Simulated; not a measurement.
A plane-wave DFT run (scalar-relativistic PAW potentials unless the input names others): input and command.

```yaml
crystal:
  lattice:
    - [-1.5728713, 1.5728713, 1.655654]
    - [1.5728713, -1.5728713, 1.655654]
    - [1.5728713, 1.5728713, -1.655654]
  atoms:
    - { symbol: Ag, position: [0.0, 0.0, 0.0] }
basis:
  ecutwfc: 420
kpoints:
  mp_grid: { grid: [20, 20, 20] }
hamiltonian:
  xc: lda
scf:
  occupations: { method: gaussian, width: 0.15 }
  mixing: { algorithm: broyden, beta: 1.0, ndim: 1, preconditioner: none }
  max_iter: 100
output:
  forces: true
  eigenvalues: true
  stress: true
```

```bash
dft run input.yaml --threads 1 --pin off --max-ram 2560MiB --backend cpu --events-out ev --progress --plain --runs-dir out
```

Abridged log:
```
Basis set: ecut = 420 eV, 337 PW (Γ)
Bands: 14, of which v1, the nominal top of the filled ones, is band 10 counted from 1 (9 counted from 0)
Symmetry: 16 space group operations
k-points: 641 of 8000
SCF iter   1: F=—  HF=-7458.120924 eV  |F-HF|=—  |Δ(HF+E_count)|=         —  Δρ=1.45e-2  dr2=2.87e-2  ethr=1.77e-3  ⟨swp⟩=4.4  Hψ=43132  notcnv=0
SCF iter   2: F=—  HF=-7458.142222 eV  |F-HF|=—  |Δ(HF+E_count)|=   2.13e-2  Δρ=2.65e-2  dr2=9.62e-2  ethr=1.51e-4  ⟨swp⟩=2.0  Hψ=22819  notcnv=0  defer=257  κ⁻¹=1.0e0(r=1)
SCF iter   3: F=—  HF=-7458.111886 eV  |F-HF|=—  |Δ(HF+E_count)|=   3.03e-2  Δρ=7.95e-4  dr2=5.46e-5  ethr=1.51e-4  ⟨swp⟩=2.0  Hψ=17418  notcnv=0  defer=257  κ⁻¹=1.0e0(r=1)
SCF iter   4: F=—  HF=-7458.111870 eV  |F-HF|=—  |Δ(HF+E_count)|=   1.62e-5  Δρ=9.48e-5  dr2=7.14e-7  ethr=2.87e-7  ⟨swp⟩=2.1  Hψ=16454  notcnv=0  defer=253  κ⁻¹=1.0e0(r=1)
SCF iter   5: F=-7458.111869 eV  HF=-7458.111869 eV  |F-HF|=1.24e-10  |Δ(HF+E_count)|=   2.88e-7  Δρ=1.58e-6  dr2=1.97e-10  ethr=5.26e-10  ⟨swp⟩=5.8  Hψ=41555  notcnv=0
SCF 1 converged in 5 iterations: F = -7458.111869 eV  dr2 = 1.97e-10
SCF converged after 5 iterations
Stability not checked: this state was not tested for a lower state beside it, because the mixer in use, unlike msr1, does not test its closes by its own steps (another_mixer; see scf.mixing.algorithm and scf.lower_state_search)
Free energy (F): -7458.111869 eV
Harris-Foulkes:  -7458.111869 eV  (|F-HF|=1.24e-10)
Internal energy: -7458.107186 eV  (E = F + TS)
E sigma→0 (E₀):  -7458.109528 eV
Entropy (-TS):   -0.004683 eV (-4.683 meV/atom)
Fermi energy:    17.904826 eV
--- Forces (eV/Å), atoms counted from 1 ---
  atom   1  Ag     0.00000000     0.00000000     0.00000000
--- Stress (GPa, compression-positive) ---
       -2.508724       0.000000       0.000000
        0.000000      -2.508724       0.000000
        0.000000       0.000000      -1.490905
  P = ⅓ Tr σ = -2.1695 GPa (-21.695 kbar)
```

One setting here is unusual or wrong in general: mixing far too strong (scf.mixing: not typed → {"algorithm": "broyden", "beta": 1.0, "ndim": 1, "preconditioner": "none"}). For this cell it did little harm to the result: the run converged in 5 SCF iterations (reference: 6) with an energy at zero smearing within 0.01 meV/atom of the reference's, pressure -2.17 GPa, largest force 0.000 eV/Å, no gap on the mesh. A reference run from the same start on usual settings converged with pressure -2.17 GPa, largest force 0.000 eV/Å, no gap on the mesh.

It took 5.3 s on 1 thread of AMD EPYC 7R43 64-Core Processor (Zen 3), on a shared host, peak memory 0.44 GiB.